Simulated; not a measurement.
VO2, 12 atoms in the cell. The typed cell holds 12 atoms: a = 2.933 Å, b = 7.360 Å, c = 7.415 Å, α = 88.48°, β = 80.02°, γ = 81.12°. The cell comes from a database or a generator and needn't be the stable form of this composition.

```yaml
Program: an electronic-structure code
Task: relaxation of cell and atoms
Functional: revPBE
Dispersion: D3(BJ)
Potentials_or_basis: built-in PAW
Cutoff: "420 eV (not typed: the program's choice for these potentials)"
k_mesh: 9 × 4 × 4
Occupations: fermi-dirac, width 0.05 eV
Spin: collinear spin, ferromagnetic start
Starting_moments: "[2.0, 2.0, 2.0, 2.0, 0.0, 0.0, 0.0, 0.0, 0.0, 0.0, 0.0, 0.0] μB"
```

Potentials or basis: built-in PAW.

Launch:

```sh
$ dft run input.yaml --threads 4 --pin off --max-ram 11264MiB --backend cpu --events-out ev --progress --plain --runs-dir out
```

Hardware: 4 threads of Intel(R) Xeon(R) Processor @ 2.50GHz (Skylake/Cascade Lake), with other jobs on the host.

**Question.** How long does it take, and how much memory?

**Answer.** Run time: 13 min on 4 threads of Intel(R) Xeon(R) Processor @ 2.50GHz (Skylake/Cascade Lake) (shared host), peak memory 1.4 GiB. Counts: scf iterations 153, plane waves 2753, k points 74, bands 66, ion steps 13.
